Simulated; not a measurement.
Here is a calculation.

File input.yaml:

```yaml
crystal:
  lattice:
    - [2.9, 0.0, 0.0]
    - [-1.45, 2.511473671, 0.0]
    - [0.0, 0.0, 4.88]
  atoms:
    - { symbol: Au, position: [0.6666666667, 0.3333333333, 0.25] }
    - { symbol: Au, position: [0.3333333333, 0.6666666667, 0.75] }
hamiltonian:
  xc: pbesol
  pseudopotentials: { kind: paw }
kpoints:
  mp_grid: { grid: [11, 11, 6] }
scf:
  occupations: { method: fermi_dirac, width: 0.05 }
output:
  forces: true
  stress: true
  eigenvalues: true
  write_density: true
  write_potential: true
  elf: true
  volumetric_format: npy
relax:
  f_tol: 0.01
  max_steps: 40
  cell: { stress_tol: 0.05, p_target: 30.0 }
```

Potentials or basis: built-in PAW.

Run with:

```bash
$ dft run input.yaml --threads 2 --pin off --max-ram 5632MiB --backend cpu --events-out ev --progress --plain --runs-dir out
```

Problem. Predict the relaxed volume.

Solution. 15.06 Å³/atom.

Problem. Predict the relaxed cell.

Solution. a = 2.759 Å, b = 2.759 Å, c = 4.571 Å, α = 90.00°, β = 90.00°, γ = 120.00°.

Problem. Predict the band gap on the k mesh.

Solution. None (metal or under the smearing width).

The path:
| step | energy change (eV) | largest force (eV/Å) | volume (Å³) |
| --- | --- | --- | --- |
| 1 | 0.0000 | 0.0000 | 35.54 |
| 2 | 0.1925 | 0.0000 | 30.70 |
| 3 | 0.3298 | 0.0000 | 29.90 |
| 4 | 0.2866 | 0.0000 | 30.12 |
| 5 | 0.2854 | 0.0000 | 30.13 |
| 6 | 0.2872 | 0.0000 | 30.13 |

Caveat: the volume moved by over 15 %; the plane-wave basis is chosen anew once the cell has moved, so the energies of steps on either side of that aren't comparable; the PAW data sets come from PBE, with cores solved anew for the run's functional, which leaves a small shift of forces and pressure. The run has no spin-orbit coupling, so splittings on Au are missing.

The PBEsol cell relaxation behind this (2 atoms in its input) took 6.8 s of wall time on 2 threads of AMD EPYC 7R43 (Zen 3), with a peak memory of 0.4 GiB. The host was shared with other jobs. The program was a development build.
